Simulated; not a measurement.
LaS:

```
La S
1.0
     0.00000    2.92700    2.92700
     2.92700    0.00000    2.92700
     2.92700    2.92700    0.00000
La S
1 1
Direct
  0.00000 0.00000 0.00000
  0.50000 0.50000 0.50000
```

* Program: an electronic-structure code
* Task: relaxation of cell and atoms
* Functional: PBEsol
* Potentials or basis: all-electron LAPW, scalar-relativistic
* Basis error allowed: 0.001 eV/atom
* k mesh: 8 × 8 × 8
* Occupations: fermi-dirac, width 0.05 eV
* Spin: no spin polarisation

At the start: volume 25.08 Å³/atom.

**Question.** How do energy, volume and symmetry change on relaxing?

**Answer.** Over 4 steps the energy falls by 3.9 meV/atom and the volume is 24.48 Å³/atom (-2.4 %); space group Fm-3m (No. 225, to 0.05 Å).

Step by step:
```csv
step,energy change (eV),largest force (eV/Å),volume (Å³)
1,0.0000,0.0000,50.15
2,-0.0077,0.0000,49.03
3,-0.0077,0.0000,48.96
4,-0.0077,0.0000,48.96
```

Final structure:
```xyz
2
Lattice="0.0000 2.9037 2.9037 2.9037 0.0000 2.9037 2.9037 2.9037 0.0000" Properties=species:S:1:pos:R:3 pbc="T T T"
La    0.0000    0.0000    0.0000
S     2.9037    2.9037    2.9037
```

Timing: the PBEsol cell relaxation behind this (2 atoms in its input) took 11 s of wall time on 2 threads of Arm Neoverse V1, with a peak memory of 0.28 GiB. Launch command: `dft run input.yaml --threads 2 --pin off --max-ram 6144MiB --backend cpu --events-out ev --progress --plain --runs-dir out`. The host was shared, and the program was a development build.
